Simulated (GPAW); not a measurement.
LiPb in GPAW: convergence with k mesh

Crystal: LiPb.

```
CELL_PARAMETERS angstrom
3.52200 0.00000 0.00000
0.00000 3.52200 0.00000
0.00000 0.00000 3.52200
ATOMIC_POSITIONS crystal
Pb 0.00000 0.00000 0.00000
Li 0.50000 0.50000 0.50000
```

- Program: GPAW 26.7.0
- Task: convergence study
- Functional: PBE
- Potentials or basis: GPAW PAW data sets (gpaw-data 1.2.1)
- Cutoff: 800 eV
- Basis: pw
- k mesh: 2 × 2 × 2
- Occupations: fermi-dirac, width 0.05 eV
- Spin: no spin polarisation

These are the settings of the first run; the series varies k mesh, with any setting tied to it.

Hardware: 1 thread of Arm Neoverse V1 (shared host).

| k mesh | energy less the tightest run, at zero smearing (meV/atom) | pressure (GPa) | SCF cycles | CPU time (s) | peak memory (GiB) |
| --- | --- | --- | --- | --- | --- |
| 2 × 2 × 2 | -760.66 | -4.07 | 9 | 4.2 | 0.14 |
| 3 × 3 × 3 | 193.85 | 5.57 | 9 | 4.2 | 0.14 |
| 4 × 4 × 4 | 196.65 | 2.03 | 9 | 7.2 | 0.15 |
| 5 × 5 × 5 | 53.59 | 0.95 | 9 | 7.1 | 0.15 |
| 6 × 6 × 6 | -10.96 | 1.14 | 9 | 13 | 0.16 |
| 7 × 7 × 7 | -14.00 | 1.35 | 9 | 13 | 0.16 |
| 8 × 8 × 8 | 15.58 | 1.44 | 9 | 21 | 0.17 |
| 10 × 10 × 10 | 0.00 | 1.26 | 9 | 30 | 0.2 |

Not settled before the last step: the energy (to 1 meV/atom), the pressure (to 0.1 GPa). Meshes of other sizes hit other points, so gaps and Fermi surfaces needn't settle smoothly. The tightest run that finished is the yardstick and may itself not be fully converged.

The run has no spin-orbit coupling, so splittings on Pb are missing.
